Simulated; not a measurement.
Mechanical response of La3Al (Pm-3m)

```
La Al
1.0
     4.83532    0.00000    0.00000
     0.00000    4.83532    0.00000
     0.00000    0.00000    4.83532
La Al
3 1
Cartesian
  0.0000 2.4177 2.4177
  2.4177 2.4177 0.0000
  2.4177 0.0000 2.4177
  0.0000 0.0000 0.0000
```

Level of theory, where no other is named: LDA, all-electron LAPW, scalar-relativistic. k mesh 8×8×8, Fermi-Dirac smearing of 0.100 eV, basis error target 0.5 meV/atom. The cell was relaxed by PAW under this functional, which moved its volume by -8 % from the database entry's. This phase needn't be the one found at ambient conditions.

The cell is cubic and carries a residual pressure of -0.01 GPa at this level. Each strain component that symmetry leaves independent is applied at ±0.008, the ions relax wherever a strain frees them, and the stress (tension positive, GPa) is read. Shears are engineering strains, γ = 2ε.

```json
{"strain": "xx", "size": "-0.008", "σxx": "-0.5517", "σyy": "-0.2800", "σzz": "-0.2800", "σyz": "0.0000", "σxz": "0.0000", "σxy": "0.0000"}
{"strain": "xx", "size": "+0.008", "σxx": "0.5570", "σyy": "0.2849", "σzz": "0.2849", "σyz": "0.0000", "σxz": "0.0000", "σxy": "0.0000"}
{"strain": "yz", "size": "-0.008", "σxx": "0.0097", "σyy": "0.0053", "σzz": "0.0053", "σyz": "-0.2470", "σxz": "0.0000", "σxy": "0.0000"}
{"strain": "yz", "size": "+0.008", "σxx": "0.0097", "σyy": "0.0053", "σzz": "0.0053", "σyz": "0.2470", "σxz": "0.0000", "σxy": "0.0000"}
```

A central difference gives one constant, for example C11 ≈ (0.5570 − (-0.5517))/(0.016) = 69.3 GPa; the program then imposes the crystal's symmetry on the whole matrix.

Question: What are the independent elastic constants?

Answer: C11 = 69.3, C12 = 35.3, C44 = 30.9 GPa.

Question: Do they meet the Born conditions?

Answer: C11 − C12 = 34.0, C11 + 2C12 = 139.9 and C44 = 30.9 GPa must all be positive, so the crystal is elastically stable; that says nothing yet of its phonons.

Question: What moduli does a random aggregate of grains have?

Answer: B = (C11 + 2C12)/3 = 46.6 GPa. G_V = (C11 − C12 + 3C44)/5 = 25.3 and G_R = 5(C11 − C12)C44/(4C44 + 3(C11 − C12)) = 23.3, so G_H = 24.3 GPa. Then E = 9BG/(3B + G) = 62.1 GPa, ν = (3B − 2G)/(6B + 2G) = 0.278 and B/G = 1.92, on the ductile side of Pugh's 1.75 (a rule of thumb).

Question: With the density of 6.517 g/cm³, how fast does sound travel, and what Debye temperature follows?

Answer: 

```
direction  slow (m/s)  middle (m/s)  fast (m/s)
    [100]        2177          2177        3261
    [110]        1615          2177        3572
    [111]        1821          1821        3671
```

The mean of v⁻³ over directions and branches gives v_m = 2137 m/s and θ_D = (ħ/k_B) v_m (6π²n)^(1/3) = 209 K, n being atoms per volume. Young's modulus spans 45 to 76 GPa over directions, and the universal anisotropy index is 0.44.

Question: How far do the constants move if PAW replaces LAPW in the same cell?

Answer: 

```json
{"constant": "C11", "LAPW (GPa)": "69.3", "PAW (GPa)": "69.3", "difference": "0.0"}
{"constant": "C12", "LAPW (GPa)": "35.3", "PAW (GPa)": "35.3", "difference": "0.0"}
{"constant": "C44", "LAPW (GPa)": "30.9", "PAW (GPa)": "30.8", "difference": "-0.1"}
```

Question: How far do the constants move if all-electron PAW (datasets made for the crystal) replaces LAPW in the same cell?

Answer: 

```csv
constant,LAPW (GPa),all-electron PAW (datasets made for the crystal) (GPa),difference
C11,69.3,69.3,0.0
C12,35.3,35.3,0.0
C44,30.9,30.9,0.0
```

Caveats: responses of metals move with mesh and smearing; the frozen-core PAW files of the compared runs were fitted under PBE, their cores solved anew for this functional.

Time and hardware: 3 timed runs behind this (LDA elastic-constant; inputs of 4 atoms) took 1.8 to 9.6 min of wall time each, on 2 threads of Intel Xeon at 2.5 GHz (Skylake/Cascade Lake). Launch command: `dft run input.yaml --threads 2 --pin off --max-ram 5120MiB --backend cpu --events-out ev --progress --plain --runs-dir out`. The hosts were shared, and the program was a development build.
